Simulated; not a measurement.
## TiW: checking dH/dP = V

Computed with DFT PBE, scalar-relativistic, plane waves, PAW. Settings: 420 eV cutoff, 16×16×10 k-mesh, Gaussian smearing of 0.10 eV, no spin polarisation.

The relaxed crystal:

```
CELL_PARAMETERS angstrom
1.58969 -2.27044 0.00000
1.58969 2.27044 0.00000
0.00000 0.00000 4.48170
ATOMIC_POSITIONS crystal
Ti 0.00000 0.00000 0.00000
W 0.50000 0.50000 0.50000
```

Cell and atoms were relaxed at each target pressure within the start's symmetry (Cmmm), at zero temperature; other phases can be more stable under pressure. H = E + PV with P the target; E is the free energy at the smearing used, whose derivative the pressure is, per atom and counted from zero pressure. The mesh named is that at zero pressure; some other pressures ran on another.

Spin–orbit coupling is left out, which can shift energies with elements as heavy as these.

| P (GPa) | V (Å³/atom) | E − E0 (meV) | H − H0 (meV) |
| --- | --- | --- | --- |
| 0 | 16.176 | 0.0 | 0.0 |
| 1 | 16.095 | 0.2 | 100.7 |
| 4 | 15.860 | 3.9 | 399.8 |
| 12 | 15.306 | 31.2 | 1177.6 |
| 25 | 14.562 | 116.0 | 2388.2 |
| 50 | 13.479 | 366.2 | 4572.7 |
| 90 | 12.256 | 890.9 | 7775.5 |

**Question.** Thermodynamics gives dH/dP = V along a relaxed path. Integrate V over P by the trapezoid rule and compare with the computed enthalpies.

**Answer.** With 1 eV/Å³ = 160.22 GPa, each step adds the mean volume times ΔP / 160.22:
| P (GPa) | ∫V dP (meV) | H − H0 (meV) | difference (meV) |
| --- | --- | --- | --- |
| 1 | 100.7 | 100.7 | 0.0 |
| 4 | 399.9 | 399.8 | 0.0 |
| 12 | 1178.0 | 1177.6 | 0.4 |
| 25 | 2389.7 | 2388.2 | 1.6 |
| 50 | 4577.4 | 4572.7 | 4.7 |
| 90 | 7790.0 | 7775.5 | 14.4 |

V(P) curves upward, so the trapezoid rule runs high; integrating a smooth curve through the same points puts that excess at about 15.4 meV at 90 GPa, against the 14.4 meV found.

**Question.** At 90 GPa, how much of the enthalpy change is stored energy and how much is the PV term?

**Answer.** E rises by 891 meV/atom and PV is 90 × 12.256 / 160.22 = 6885 meV/atom, so PV makes 89 % of ΔH. So between rival structures at high pressure a small difference in volume can outweigh the difference in energy: 1 % of this volume is worth 68.8 meV/atom at this pressure.

**Question.** What bulk modulus do the lowest pressures give?

**Answer.** From the pressures that the runs reached, -1.01 GPa (16.260 Å³) and 0.99 GPa (16.095 Å³), B = −ΔP/Δln V = 2.00 / 0.0102 = 196 GPa, a mean over that range.

Timing: 8 of the runs behind this (inputs of 2 atoms) took 50 s to 2 min of wall time each (median 79 s), on one thread of Intel Xeon Platinum 8559C (Emerald Rapids), where recorded. Of these: PBE cell relaxation, 50 s. Launch command of the longest: `dft run input.yaml --threads 1 --pin off --max-ram 1331MiB --backend cpu --events-out ev --progress --plain --runs-dir out`. Some hosts were shared, so the times are rough. The program was a development build.
